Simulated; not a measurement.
Ti3Al: the effect of functional

Crystal: Ti3Al.

```
Ti Al
1.0
     0.00000    3.23178    3.23178
     3.23178    0.00000    3.23178
     3.23178    3.23178    0.00000
Ti Al
3 1
Direct
  0.00000 0.00000 0.00000
  0.25000 0.25000 0.25000
  0.75000 0.75000 0.75000
  0.50000 0.50000 0.50000
```

The cell comes from a database or a generator and needn't be the stable form of this composition.

Alike in all runs:

- Program: an electronic-structure code
- Task: band structure
- Potentials or basis: all-electron LAPW, scalar-relativistic
- Cutoff: 217 eV (chosen from the basis error)
- Basis error allowed: 0.002 eV/atom
- k mesh: 7 × 7 × 7
- Occupations: fermi-dirac, width 0.05 eV
- Spin: no spin polarisation

```csv
functional,pressure (GPa)
PBEsol,?
LDA,-8.6
r2SCAN,-2.0
```

What does the run with functional PBEsol give?

Pressure -4.8 GPa.

Cost: 3 timed runs behind this (inputs of 4 atoms) took 3.5 to 4.5 s of wall time each, on 2 threads of AMD EPYC 9R45 (Zen 5). The hosts were shared, so the times are rough. The program was a development build.
